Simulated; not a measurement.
# TiTe (P6_3/mmc): notebook, part 2 of 2

Earlier steps stand in the parts before.

## 3. Phonons, PBEsol

input.yaml reads:

```yaml
crystal:
  lattice:
    - [3.842, 0.0, 0.0]
    - [-1.921, 3.3272696013, 0.0]
    - [0.0, 0.0, 6.403]
  atoms:
    - { symbol: Te, position: [0.6666666667, 0.3333333333, 0.75] }
    - { symbol: Te, position: [0.3333333333, 0.6666666667, 0.25] }
    - { symbol: Ti, position: [0.0, 0.0, 0.5] }
    - { symbol: Ti, position: [0.0, 0.0, 0.0] }
hamiltonian:
  xc: pbesol
  pseudopotentials: { kind: paw }
kpoints:
  mp_grid: { grid: [8, 8, 4] }
scf:
  occupations: { method: fermi_dirac, width: 0.05 }
phonons:
  method: dfpt
```

Potentials or basis: built-in PAW.

The run is started by

```
dft run input.yaml --threads 2 --pin off --max-ram 5632MiB --backend cpu --events-out ev --progress --plain --runs-dir out
```

The log of the run:

```text
Warning: RAYON_NUM_THREADS=2 ignored (pool sized by the plan → 2); use --threads N
Engine: dft, x86_64-unknown-linux-gnu
Pseudopotentials: kind: paw
Pseudopotential: Te, paw, valence charge 16, recommended cutoff 420 eV (normal), Te.paw
Pseudopotential: Ti, paw, valence charge 12, recommended cutoff 420 eV (normal), Ti.paw
Functional definition: PBEsol
  exchange = pbesol_x
  correlation = pbesol_c
Crystal: 4 atoms, lattice volume = 81.852 Å³
Basis set: ecut = 420 eV, 1617 PW (Γ), exchange–correlation on 54×54×96 points (8 copies of the dense FFT grid, shifted against one another)
Bands: 34, of which v1, the nominal top of the filled ones, is band 28 counted from 1 (27 counted from 0)
Symmetry: 24 space group operations
k-points: 78 of 256 (irreducible under 2 space group operations, time reversal used)
Non-local potential: Te, projectors of the file, l = 0: 2, l = 1: 2, l = 2: 2, l = 3: 2
Non-local potential: Ti, projectors of the file, l = 0: 3, l = 1: 2, l = 2: 3, l = 3: 1
PAW form: soft (Blöchl's): semilocal exchange-correlation on the pseudo side does not see the compensation charge
PAW frozen core: Te, regenerated for the run's functional, and the local potential with it (the file was generated under x = pbe(κ = 0.804, μ = 0.2195149727645171), c = pbe(β = 0.06672455060314922))
PAW frozen core: Ti, regenerated for the run's functional, and the local potential with it (the file was generated under x = pbe(κ = 0.804, μ = 0.2195149727645171), c = pbe(β = 0.06672455060314922))
PAW one-centre angular grid: Te, 590 points (default); XC on 64 Gauss nodes
PAW one-centre angular grid: Ti, 590 points (default); XC on 64 Gauss nodes
Initial density: superposition of atomic densities (neutral atoms: chi_scale 0, normalization atom), corrected by the library's trained network
Initial wavefunctions: pseudopotential atomic-orbital guess
Functional: x = pbesol(κ = 0.804, μ = 0.12345679012345678), c = pbesol(β = 0.046)
SCF iter   1: F=—  HF=-18753.318821 eV  |F-HF|=—  |Δ(HF+E_count)|=         —  Δρ=4.57e-3  dr2=1.19e-2  ethr=1.77e-3  ⟨swp⟩=6.1  Hψ=11003  notcnv=0
preconditioner: auto → Kerker (q_TF=auto, 2.561 Å⁻¹)  [metal: Δε(μ)=0.001 eV  Ē_g=6.385 eV  σ=0.050 eV  W_gap=0.01  n_scr=22 (ndim 8)  ℏωp=18.4 eV  f_vac=0.000  D(μ)=4.25/eV (n_scr^D=36)]
SCF iter   2: F=—  HF=-18753.314098 eV  |F-HF|=—  |Δ(HF+E_count)|=   4.72e-3  Δρ=1.92e-3  dr2=1.92e-3  ethr=2.13e-5  ⟨swp⟩=3.0  Hψ=5884  notcnv=0
SCF iter   3: F=—  HF=-18753.313759 eV  |F-HF|=—  |Δ(HF+E_count)|=   3.39e-4  Δρ=5.28e-4  dr2=2.16e-4  ethr=3.42e-6  ⟨swp⟩=3.0  Hψ=5114  notcnv=0
SCF iter   4: F=—  HF=-18753.313755 eV  |F-HF|=—  |Δ(HF+E_count)|=   4.02e-6  Δρ=1.81e-4  dr2=4.09e-5  ethr=3.86e-7  ⟨swp⟩=2.3  Hψ=4489  notcnv=0
SCF iter   5: F=—  HF=-18753.313746 eV  |F-HF|=—  |Δ(HF+E_count)|=   9.54e-6  Δρ=4.96e-5  dr2=2.38e-6  ethr=7.31e-8  ⟨swp⟩=2.0  Hψ=3351  notcnv=0
SCF iter   6: F=—  HF=-18753.313744 eV  |F-HF|=—  |Δ(HF+E_count)|=   1.46e-6  Δρ=1.65e-5  dr2=3.89e-7  ethr=4.26e-9  ⟨swp⟩=2.8  Hψ=4684  notcnv=0
SCF iter   7: F=—  HF=-18753.313744 eV  |F-HF|=—  |Δ(HF+E_count)|=   6.52e-8  Δρ=3.05e-6  dr2=8.15e-9  ethr=6.95e-10  ⟨swp⟩=2.0  Hψ=3367  notcnv=0
SCF iter   8: F=—  HF=-18753.313744 eV  |F-HF|=—  |Δ(HF+E_count)|=  7.28e-11  Δρ=8.18e-7  dr2=5.74e-10  ethr=1.45e-11  ⟨swp⟩=2.0  Hψ=3511  notcnv=0
SCF iter   9: F=—  HF=-18753.313744 eV  |F-HF|=—  |Δ(HF+E_count)|=  4.37e-11  Δρ=2.56e-7  dr2=7.49e-11  ethr=1.02e-12  ⟨swp⟩=2.7  Hψ=4526  notcnv=0
SCF iter  10: F=-18753.313744 eV  HF=-18753.313744 eV  |F-HF|=0.00e0  |Δ(HF+E_count)|=  2.55e-11  Δρ=7.80e-8  dr2=4.94e-12  ethr=1.00e-12  ⟨swp⟩=6.3  Hψ=11475  notcnv=0
SCF 1 converged in 10 iterations: F = -18753.313744 eV  dr2 = 4.94e-12
DFPT response loops at Γ: preconditioner auto → Kerker (q_TF=auto, 2.561 Å⁻¹) (partly filled bands, converged f_vac=0.000); β = 1.00, the filter's whole step (`scf.mixing.beta` (0.50) is not read by the response loops under this deck's `scf.mixing.preconditioner`; to damp them name `kerker` or `kerker_dos`, under which they read `scf.mixing.beta`, and type it under 1.00, their step now; both keys bind the ground state too); Broyden in place of MSR1
SCF converged after 10 iterations
Free energy (F): -18753.313744 eV
Harris-Foulkes:  -18753.313744 eV  (|F-HF|=0.00e0)
Internal energy: -18753.278866 eV  (E = F + TS)
E sigma→0 (E₀):  -18753.296305 eV
Entropy (-TS):   -0.034878 eV (-8.719 meV/atom)
Fermi energy:    14.523284 eV
--- Per-component energies (eV) ---
  E_band       = -675.952422
  E_kinetic    = 916.375686
  E_local      = -3578.409762  (includes V_loc(G=0)·N_el)
  E_nonlocal   = -591.456363
  E_hartree    = 2071.498456
  E_xc         = -444.362969
  E_vxc        = -457.214849  (∫ρ·V_xc dr)
  E_paw        = -11219.023352  (= ΣΔE_a)
  E_vpaw       = -1108.243953  (= ΣTr[D̂ρ^β])
  E_aug_tail   = -0.000194  (compensation charges beyond the density's cutoff)
  E_ewald      = -5908.928768
  E_core_change = 1.028399  (= ΣΔE_core)
  E_smearing   = -0.034878  (= −TS)
  E_closure    = 0.000000  (closes the sum)
  Σ components = -18753.313744   (vs F -18753.313744, Δ=0.00e0)
--- Band table (eV; the first three rows and the last of 78) ---
  k-point 0: bands = ["-42.5409", "-42.5265", "-23.1607", "-23.1607", "-23.1596", "-23.1596", "-23.1425", "-23.1425", "-23.1367", "-23.1365", "-23.1365", "-23.1353", "-18.9848", "-18.9848", "-18.9804", "-18.9659", "-18.9659", "-18.8083", "0.4402", "2.1930", "7.3674", "10.7841", "10.7841", "12.8374", "13.4420", "13.6485", "13.6485", "13.9480", "13.9480", "14.0946", "14.0946", "15.4729", "15.4729", "16.8470"]
  k-point 1: bands = ["-42.5388", "-42.5286", "-23.1609", "-23.1609", "-23.1603", "-23.1603", "-23.1411", "-23.1411", "-23.1370", "-23.1370", "-23.1365", "-23.1355", "-18.9820", "-18.9820", "-18.9686", "-18.9686", "-18.9556", "-18.8338", "0.6295", "1.8287", "8.0712", "10.9953", "10.9953", "11.6382", "12.5956", "12.5956", "13.9362", "14.0925", "14.0925", "14.7989", "14.7989", "15.7714", "15.7714", "15.9389"]
  k-point 2: bands = ["-42.5337", "-42.5337", "-23.1610", "-23.1610", "-23.1610", "-23.1610", "-23.1386", "-23.1386", "-23.1386", "-23.1386", "-23.1360", "-23.1360", "-18.9753", "-18.9753", "-18.9753", "-18.9753", "-18.8950", "-18.8950", "1.1526", "1.1526", "9.7203", "9.7203", "11.6149", "11.6149", "11.6149", "11.6149", "14.4723", "14.4723", "14.4723", "14.4723", "14.8023", "14.8023", "17.0856", "17.0856"]
  k-point 77: bands = ["-42.5313", "-42.5313", "-23.1648", "-23.1648", "-23.1613", "-23.1613", "-23.1361", "-23.1361", "-23.1330", "-23.1330", "-23.1295", "-23.1295", "-19.0156", "-19.0156", "-18.9947", "-18.9947", "-18.8771", "-18.8771", "2.2551", "2.2551", "8.4539", "8.4539", "9.9969", "9.9969", "10.7746", "10.7746", "14.0274", "14.0274", "14.9930", "14.9930", "15.4695", "15.4695", "16.1588", "16.1588"]
--- Phonons (Γ-DFPT): 4 representative perturbations + reference, on 78 of 256 k-points (Σ response iterations 13) ---
  k mesh reduced under 2 symmetry operations, with k and −k counted as one. Each operation leaves every solved perturbation unchanged. A smaller set is not used because it would not reduce the number of displacements times k-points to solve
  ASR residual: 1.831e-3 → 0.000e0 eV/Å²; symmetrization residual: 1.437e-5 eV/Å²
  ASR residual per site (eV/Å²): 8.44e-5 8.44e-5 1.83e-3 1.83e-3
  Γ frequencies (cm⁻¹): 0.00 0.00 0.00 142.72 142.72 171.57 226.92 233.00 233.00 235.66 235.66 259.10
  non-analytic LO–TO correction: not included (Born effective charges unavailable; polar crystals: no LO–TO splitting at Γ)
```

Wall time 100 s (2 threads of Intel Xeon at 2.50GHz (Skylake/Cascade Lake), shared host); peak memory 1.1 GiB.

What came out:

- Free energy: -18753.3137 eV
- Band gap on the k mesh: none (metal or under the smearing width)
- Highest phonon frequency at Γ: 259 cm⁻¹

Phonon frequencies in cm⁻¹ (negative: imaginary):
```csv
q point,frequencies
"(0.000, 0.000, 0.000)",0 0 0 143 143 172 227 233 233 236 236 259
```

Caveat: the PAW data sets come from PBE, with cores solved anew for the run's functional, which leaves a small shift of forces and pressure.
